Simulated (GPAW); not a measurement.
Crystal: RbH.

```
Rb H
1.0
     0.00000    3.01850    3.01850
     3.01850    0.00000    3.01850
     3.01850    3.01850    0.00000
Rb H
1 1
Direct
  0.00000 0.00000 0.00000
  0.50000 0.50000 0.50000
```

Program: GPAW 26.7.0. Alike in all runs: no spin polarisation; cell as given; smearing fermi-dirac 0.05 eV.

Order these runs on this cell by their band gap on the k mesh, lowest first.
A. level LDA; potentials or basis the program's PAW data sets (release 1.2.1) made for this functional, pw; k mesh 8 × 8 × 8; cutoff (eV) 600; maxiter 150; band path GXWKGLUWLK,UX; band points 80
B. level PBEsol; potentials or basis PAW data sets generated in the run's folder for this functional, pw; k mesh 8 × 8 × 8; cutoff (eV) 600; maxiter 150; band path GXWKGLUWLK,UX; band points 80
C. level PBE0; potentials or basis GPAW PAW data sets (gpaw-data 1.2.1), pw; k mesh 6 × 6 × 6; cutoff (eV) 450; maxiter 60; ranks 8

A (2.54 eV), B (2.73 eV), C (4.63 eV).

A k mesh can miss the band edges.

Wall time of the runs with 2 atoms in the input: LDA band structure, 36 s on one thread; PBEsol band structure, 39 s on one thread; PBE0 single point, 20 min on 8 MPI ranks. They ran on Arm Neoverse V1. This isn't a like-for-like benchmark. The hosts were shared with other jobs.
